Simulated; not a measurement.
# LaSF (P4/nmm): exact exchange against the cheap answer

One table from this session's results is given with a row withheld; the runs are named, their logs left out.

Program: an electronic-structure code. Level of theory: DFT at several levels, plane waves, PAW. These are calculated values, not measurements.

1 further run of the same task is left out (set aside as unsound or not needed). Runs told in other sessions of the task aren't counted.

## Starting point

The structure is tetragonal, space group P4/nmm (No. 129). The conventional cell has a = 4.038 Å, b = 4.038 Å, c = 6.978 Å, α = 90.00°, β = 90.00°, γ = 90.00°. La (site symmetry 4mm) has 4 F at 2.59 Å and 5 S at 2.91 to 2.97 Å in its first shell of neighbours. S (site symmetry 4mm) is surrounded by 5 La at 2.91 to 2.97 Å. Around F (site symmetry -4m2) lie 4 La at 2.59 Å.

Structure file:

```xyz
6
Lattice="4.0375 0.0000 0.0000 0.0000 4.0375 0.0000 0.0000 0.0000 6.9776" Properties=species:S:1:pos:R:3 pbc="T T T"
La    2.0188    0.0000    1.6174
La    0.0000    2.0188    5.3602
S     2.0188    0.0000    4.5315
S     0.0000    2.0188    2.4461
F     0.0000    0.0000    0.0000
F     2.0188    2.0188    0.0000
```

An earlier run on this cell at PBE gave 1.54 GPa at 18.958 Å³/atom (6×6×4 mesh), gap on the mesh 1.46 eV.

All runs below keep this geometry.

Levels to run, all on a 4×4×2 mesh: PBE; PBE0 form (fraction 1/ε∞); ωPBEh; r²SCANh. Hardware: 8 threads of Arm Neoverse V1, shared host.

The first run:

Contents of input.yaml:

```yaml
crystal:
  lattice:
    - [4.0375242151, 0.0, 0.0]
    - [0.0, 4.0375242151, 0.0]
    - [0.0, 0.0, 6.9775597199]
  atoms:
    - { symbol: La, position: [0.5, 0.0, 0.2317939702] }
    - { symbol: La, position: [0.0, 0.5, 0.7682060298] }
    - { symbol: S, position: [0.5, 0.0, 0.6494401448] }
    - { symbol: S, position: [0.0, 0.5, 0.3505598552] }
    - { symbol: F, position: [0.0, 0.0, 0.0] }
    - { symbol: F, position: [0.5, 0.5, 0.0] }
basis:
  ecutwfc: 420
  ecutrho_ratio: 4
kpoints:
  mp_grid: { grid: [4, 4, 2] }
hamiltonian:
  xc: pbe
scf:
  occupations: { method: gaussian, width: 0.05 }
output:
  forces: true
  stress: true
  eigenvalues: true
  populations: true
  hubbard: { sites: [{ species: La, l: f }] }
  write_density: true
  write_potential: true
  elf: true
  volumetric_format: npy
```

Started as:

```
> dft run input.yaml --threads 8 --pin off --max-ram 12288MiB --backend cpu --events-out ev --progress --plain --runs-dir out
```

Steps of the session up to this table: PBE; PBE0 form (fraction 1/ε∞); ωPBEh; r²SCANh.

One table of the session follows, with a row left open; its other results are not shown here.

| level | gap on the mesh (eV) | pressure (GPa) |
| --- | --- | --- |
| PBE | 1.45 | 1.6 |
| PBE0 form (fraction 1/ε∞) | 2.59 | 0.6 |
| ωPBEh | ? | ? |
| r²SCANh | 2.44 | 0.5 |

**Question.** Estimate the row for ωPBEh.

The run gave: gap on the mesh (eV): 2.34; pressure (GPa): 0.6. In the column «gap on the mesh (eV)» it lies between PBE (1.45) and r²SCANh (2.44).

Against 1.45 eV at PBE, the runs with exact exchange give 2.34 (ωPBEh) to 2.59 eV (PBE0 form (fraction 1/ε∞)). The cutoffs differ: 500 eV for r²SCANh, 420 eV otherwise. Gaps are over this coarse mesh alone, and total energies of different levels can't be compared. The program warned that the SCF threshold is loose for the stress of this hybrid run.

Caveats from the session: Warnings in the runs' records: stress scf threshold loose, stress exchange threshold loose.

Cost: 5 timed runs behind this (inputs of 6 atoms) took 0.9 to 22 s of wall time each (median 13 s), on 8 threads of Arm Neoverse V1. Of these: PBE single point, 0.9 s; PBE fixed-volume relaxation, 4.7 s; wPBEh single point, 13 s; r2SCANh single point, 16 s. This isn't a like-for-like benchmark. The machines were shared with other jobs. The program was a development build.
